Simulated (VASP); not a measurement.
# CsH (Fm-3m) in VASP: settings compared, part 2 of 2

VASP 6.6.1.

## (4) Relaxation of cell and atoms, PBE+TS, spin-orbit coupling, no magnetisation (volume scaled by 1.25)

INCAR

```
ALGO     = Normal         # electronic algorithm
EDIFF    = 1E-6           # SCF threshold, eV
EDIFFG   = -0.01          # ionic threshold
ENCUT    = 600            # plane-wave cutoff, eV
GGA      = PE             # functional
GGA_COMPAT= F            
IBRION   = 2              # ionic algorithm
ISIF     = 3              # what is computed and relaxed
ISMEAR   = 0              # smearing method
IVDW     = 2              # dispersion correction
LASPH    = T              # aspherical terms in the spheres
LCHARG   = F              # write CHGCAR
LNONCOLLINEAR= T              # non-collinear magnetism
LORBIT   = 11             # projections on sites
LREAL    = F              # projectors in reciprocal space
LSORBIT  = T              # spin-orbit coupling
LWAVE    = F              # write WAVECAR
MAGMOM   = 0 0 0 0 0 0    # initial moments
NELM     = 100            # most SCF steps
NSW      = 60             # ionic steps
PREC     = Accurate       # precision mode
SIGMA    = 0.01           # smearing width, eV
```

KPOINTS

```
k-points
0
Gamma
  5 5 5
```

POSCAR

```
CsH
4.8566
    0.000000000000      0.707113803052      0.707113803052
    0.707113803052      0.000000000000      0.707113803052
    0.707113803052      0.707113803052      0.000000000000
Cs H
1 1
Direct
    0.0000000000      0.0000000000      0.0000000000
    0.5000000000      0.5000000000      0.5000000000
```

Potentials or basis: VASP PAW PBE potentials, release 64 (Cs_sv, H).

The run is started by

```bash
cat potpaw_PBE.64/Cs_sv/POTCAR potpaw_PBE.64/H/POTCAR > POTCAR
mpirun -np 1 vasp_ncl > vasp.out
```

OUTCAR:

```text
EDIFF = 1E-6
   EDIFFG = -0.01
   ENCUT = 600
   GGA = PE
   IBRION = 2
   ISIF = 3
   ISMEAR = 0
   IVDW = 2
   LASPH = T
   LNONCOLLINEAR = T
   LORBIT = 11
   LREAL = F
   LSORBIT = T
   NELM = 100
   NSW = 60
   PREC = Accurate
  IVDW =   2

 ion  position               nearest neighbor table
   1  0.000  0.000  0.000-
   2  0.500  0.500  0.500-

  LATTYP: Found a face centered cubic cell.
 ALAT       =     6.8683377918

  Lattice vectors:

 A1 = (   0.0000000000,   3.4341688959,   3.4341688959)
 A2 = (   3.4341688959,   0.0000000000,   3.4341688959)
 A3 = (   3.4341688959,   3.4341688959,   0.0000000000)

Analysis of symmetry for initial positions (statically):
=====================================================================
 Subroutine PRICEL returns:
 Original cell was already a primitive cell.

 Routine SETGRP: Setting up the symmetry group for a
 face centered cubic supercell.

 Subroutine GETGRP returns: Found 48 space group operations
 (whereof 48 operations were pure point group operations)
 out of a pool of 48 trial point group operations.

The static configuration has the point symmetry O_h .

Analysis of symmetry for dynamics (positions and initial velocities):
=====================================================================
 Subroutine PRICEL returns:
 Original cell was already a primitive cell.

 Routine SETGRP: Setting up the symmetry group for a
 face centered cubic supercell.

 Subroutine GETGRP returns: Found 48 space group operations
 (whereof 48 operations were pure point group operations)
 out of a pool of 48 trial point group operations.

The dynamic configuration has the point symmetry O_h .

Analysis of structural, dynamic, and magnetic symmetry:
=====================================================================
 Subroutine PRICEL returns:
 Original cell was already a primitive cell.

 Routine SETGRP: Setting up the symmetry group for a
 face centered cubic supercell.

 Subroutine GETGRP returns: Found 48 space group operations
 (whereof 48 operations were pure point group operations)
 out of a pool of 48 trial point group operations.

The overall configuration has the point symmetry O_h .

 Subroutine INISYM returns: Found 48 space group operations
 (whereof 48 operations are pure point group operations),
 and found     1 'primitive' translations

----------------------------------------------------------------------------------------

                                     Primitive cell

  volume of cell :      81.0019

  direct lattice vectors                    reciprocal lattice vectors
     0.000000000  3.434168896  3.434168896    -0.145595635  0.145595635  0.145595635
     3.434168896  0.000000000  3.434168896     0.145595635 -0.145595635  0.145595635
     3.434168896  3.434168896  0.000000000     0.145595635  0.145595635 -0.145595635

  length of vectors
     4.856648228  4.856648228  4.856648228     0.252179037  0.252179037  0.252179037

  position of ions in fractional coordinates (direct lattice)
     0.000000000  0.000000000  0.000000000
     0.500000000  0.500000000  0.500000000

  ion indices of the primitive-cell ions
   primitive index   ion index
                 1           1
                 2           2

[... 105 lines left out ...]
  ext. energy  EPLUGINS =         0.00000000
  ---------------------------------------------------
  free energy    TOTEN  =        -4.65224978 eV

  energy without entropy =       -4.65224978  energy(sigma->0) =       -4.65224978

 E-fermi :  -0.8644     XC(G=0):  -6.4248

 val. band max:       -0.9214085411   @ k =   0.4000   0.0000   0.0000
 cond. band min:       1.9215480811   @ k =   0.4000   0.0000   0.0000
 fundamental gap:      2.8429566222
 Fermi energy:        -0.8643596832
[... 756 lines left out ...]
      5      -6.4049      1.00000
      6      -6.4049      1.00000
[... 10 lines left out ...]
     17      10.8641      0.00000
     18      10.8641      0.00000

[... ionic steps 4 to 9 ...]

--------------------------------------- Ionic step       10  -------------------------------------------

 number of electron      10.0000000 magnetization       0.0000000     -0.0000000      0.0000000

 number of electron      10.0000000 magnetization       0.0000000     -0.0000000     -0.0000000
[... 85 lines left out ...]
 number of electron      10.0000000 magnetization       0.0000000      0.0000000     -0.0000000

 number of electron      10.0000000 magnetization       0.0000000     -0.0000000     -0.0000000

 Free energy of the ion-electron system (eV)
  ---------------------------------------------------
  ext. energy  EPLUGINS =         0.00000000
  ---------------------------------------------------
  free energy    TOTEN  =        -4.04175026 eV

  energy without entropy =       -4.04175026  energy(sigma->0) =       -4.04175026

 E-fermi :   3.0270     XC(G=0):  -9.2531

 val. band max:        2.9573741410   @ k =   0.4000   0.0000   0.0000
 cond. band min:       4.9692796163   @ k =   0.4000   0.0000   0.0000
 fundamental gap:      2.0119054753
 Fermi energy:         3.0270337289
[... 208 lines left out ...]
     17      12.2488      0.00000
     18      12.2488      0.00000

------------------------ aborting loop because EDIFF is reached ----------------------------------------

  Hirshfeld charges:
            ion         q(e)
   ------------------------------
      1     Cs       0.29880616
      2     H       -0.29880616

  Tkatchenko/Scheffler method for vdW energy calculation

  Number of pair interactions contributing to vdW energy:   39210

  Edisp (eV):   -5.97613
[... 25 lines left out ...]
  FREE ENERGIE OF THE ION-ELECTRON SYSTEM (eV)
  ---------------------------------------------------
  free  energy   TOTEN  =       -10.0178822140 eV

  energy  without entropy=      -10.0178822140  energy(sigma->0) =      -10.01788221

 reached required accuracy - stopping structural energy minimisation

 Spin-Orbit-Coupling matrix elements

 Ion:    1  E_soc:     -0.3321810
 l=   1
     0.0000000    -0.0553667    -0.0553667
    -0.0553667     0.0000000    -0.0553667
    -0.0553667    -0.0553667     0.0000000
 l=   2
     0.0000000    -0.0000077     0.0000000    -0.0000077     0.0000110
    -0.0000077     0.0000000     0.0000082    -0.0000077     0.0000027
     0.0000000     0.0000082     0.0000000     0.0000082     0.0000000
    -0.0000077    -0.0000077     0.0000082     0.0000000     0.0000027
     0.0000110     0.0000027     0.0000000     0.0000027     0.0000000
 l=   3
     0.0000000     0.0000000     0.0000000     0.0000000     0.0000000     0.0000000     0.0000000
     0.0000000     0.0000000     0.0000000     0.0000000     0.0000000     0.0000000     0.0000000
     0.0000000     0.0000000     0.0000000     0.0000000     0.0000000     0.0000000     0.0000000
     0.0000000     0.0000000     0.0000000     0.0000000     0.0000000     0.0000000     0.0000000
     0.0000000     0.0000000     0.0000000     0.0000000     0.0000000     0.0000000     0.0000000
     0.0000000     0.0000000     0.0000000     0.0000000     0.0000000     0.0000000     0.0000000
     0.0000000     0.0000000     0.0000000     0.0000000     0.0000000     0.0000000     0.0000000

 Ion:    2  E_soc:     -0.0000001
 l=   1
     0.0000000    -0.0000000    -0.0000000
    -0.0000000     0.0000000    -0.0000000
    -0.0000000    -0.0000000     0.0000000
 l=   2
     0.0000000     0.0000000     0.0000000     0.0000000     0.0000000
     0.0000000     0.0000000     0.0000000     0.0000000     0.0000000
     0.0000000     0.0000000     0.0000000     0.0000000     0.0000000
     0.0000000     0.0000000     0.0000000     0.0000000     0.0000000
     0.0000000     0.0000000     0.0000000     0.0000000     0.0000000
 l=   3
     0.0000000     0.0000000     0.0000000     0.0000000     0.0000000     0.0000000     0.0000000
     0.0000000     0.0000000     0.0000000     0.0000000     0.0000000     0.0000000     0.0000000
     0.0000000     0.0000000     0.0000000     0.0000000     0.0000000     0.0000000     0.0000000
     0.0000000     0.0000000     0.0000000     0.0000000     0.0000000     0.0000000     0.0000000
     0.0000000     0.0000000     0.0000000     0.0000000     0.0000000     0.0000000     0.0000000
     0.0000000     0.0000000     0.0000000     0.0000000     0.0000000     0.0000000     0.0000000
     0.0000000     0.0000000     0.0000000     0.0000000     0.0000000     0.0000000     0.0000000

 total charge

# of ion       s       p       d       tot
------------------------------------------
    1        1.846   4.675   0.100   6.622
    2        0.548   0.002   0.000   0.550
--------------------------------------------------
tot          2.395   4.678   0.100   7.172

 magnetization (x)

# of ion       s       p       d       tot
------------------------------------------
    1        0.000   0.000   0.000   0.000
    2        0.000   0.000   0.000   0.000
--------------------------------------------------
tot          0.000   0.000   0.000   0.000

 magnetization (y)

# of ion       s       p       d       tot
------------------------------------------
    1        0.000   0.000   0.000   0.000
    2       -0.000   0.000   0.000  -0.000
--------------------------------------------------
tot          0.000   0.000   0.000   0.000

 magnetization (z)

# of ion       s       p       d       tot
------------------------------------------
    1        0.000   0.000   0.000   0.000
    2        0.000   0.000   0.000   0.000
--------------------------------------------------
tot          0.000   0.000   0.000   0.000
```

Run time: 12 min. Hardware: 1 thread of Intel Xeon Platinum 8488C (Sapphire Rapids), shared host; peak memory 0.53 GiB.

What came out:

```
Free energy                                           : -10.0179 eV
Relaxed volume                                        : 20.02 Å³/atom
Relaxed cell                                          : a = 3.840 Å, b = 3.840 Å, c = 3.840 Å, α = 60.00°, β = 60.00°, γ = 60.00°
Space group after relaxing (to 0.05 Å)                : Fm-3m (No. 225)
Energy gained by relaxing                             : 1782.5 meV/atom
Ionic steps                                           : 12
Pressure after relaxing                               : 0.0 GPa
Valence electrons inside the program's atomic spheres : Cs 6.62; H 0.55
Hirshfeld charges                                     : Cs +0.30; H -0.30 e
Dispersion energy per atom                            : -2.988 eV
```

The path:
| step | energy change (eV) | largest force (eV/Å) | pressure (GPa) | volume (Å³) |
| --- | --- | --- | --- | --- |
| 1 | 0.0000 | 0.0000 | -7.56 | 81.00 |
| 2 | -1.4159 | 0.0000 | -13.90 | 60.60 |
| 3 | 0.7251 | 0.0000 | 43.70 | 20.37 |
| 4 | -3.4652 | 0.0000 | 14.14 | 37.46 |
| 5 | -3.1799 | 0.0000 | -16.00 | 45.52 |
| 6 | -3.5535 | 0.0000 | -3.09 | 40.73 |
| 7 | -3.5647 | 0.0000 | -0.21 | 40.09 |
| 8 | -3.5632 | 0.0000 | 2.89 | 39.45 |
| 9 | -3.4934 | 0.0000 | -8.22 | 42.08 |
| 10 | -3.5657 | 0.0000 | 0.94 | 39.85 |
| 11 | -3.5649 | 0.0000 | -0.10 | 40.06 |
| 12 | -3.5650 | 0.0000 | 0.00 | 40.04 |

Final structure:
```
Cs H
1.0
     0.00000    2.71537    2.71537
     2.71537    0.00000    2.71537
     2.71537    2.71537    0.00000
Cs H
1 1
Direct
  0.00000 0.00000 0.00000
  0.50000 0.50000 0.50000
```
